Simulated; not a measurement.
AlIr under changes of volume

One of the cells (13.427 Å³/atom); the others are scaled copies at fixed shape and fractional positions:

```
Ir Al
1.0
     2.99455    0.00000    0.00000
     0.00000    2.99455    0.00000
     0.00000    0.00000    2.99455
Ir Al
1 1
Direct
  0.50000 0.50000 0.50000
  0.00000 0.00000 0.00000
```

The cell comes from a database or a generator and needn't be the stable form of this composition.

* Program: an electronic-structure code
* Functional: PBE
* Potentials or basis: built-in PAW
* Cutoff: 420 eV (not typed: the program's choice for these potentials)
* k mesh: 9 × 9 × 9
* Occupations: fermi-dirac, width 0.05 eV
* Spin: no spin polarisation

| volume (Å³/atom) | energy over the lowest point (meV/atom) | pressure (GPa) |
| --- | --- | --- |
| 12.621 | ? | ? |
| 12.890 | 38.39 | 16.1 |
| 13.158 | 16.51 | 10.2 |
| 13.427 | 4.04 | 4.9 |
| 13.695 | 0.00 | 0.1 |
| 13.964 | 3.51 | -4.1 |
| 14.232 | 13.78 | -7.9 |

What does the run at 12.621 Å³/atom give?

Energy over the lowest point 70.77 meV/atom; pressure 22.7 GPa.

Worked out: A Birch-Murnaghan fit of order 3 (a polynomial in V^(-2/3)) to the other rows has its minimum at 13.70 Å³/atom with B0 = V·E''(V) = 229 GPa and B' = 4.6. It gives 70.90 meV/atom at 12.621 Å³/atom, against the run's 70.77, and -dE/dV = 22.8 GPa, against 22.7.

Energies are extrapolated to zero smearing.

Run times: 7 timed runs behind this (PBE single point; inputs of 2 atoms) needed 0.72 to 1.3 s of wall time each (median 1 s), on 2 threads of Intel Xeon at 2.7 GHz. Launch command: `dft run input.yaml --threads 2 --pin off --max-ram 5120MiB --backend cpu --events-out ev --progress --plain --runs-dir out`. The hosts were shared, so the times are rough. The program was a development build.
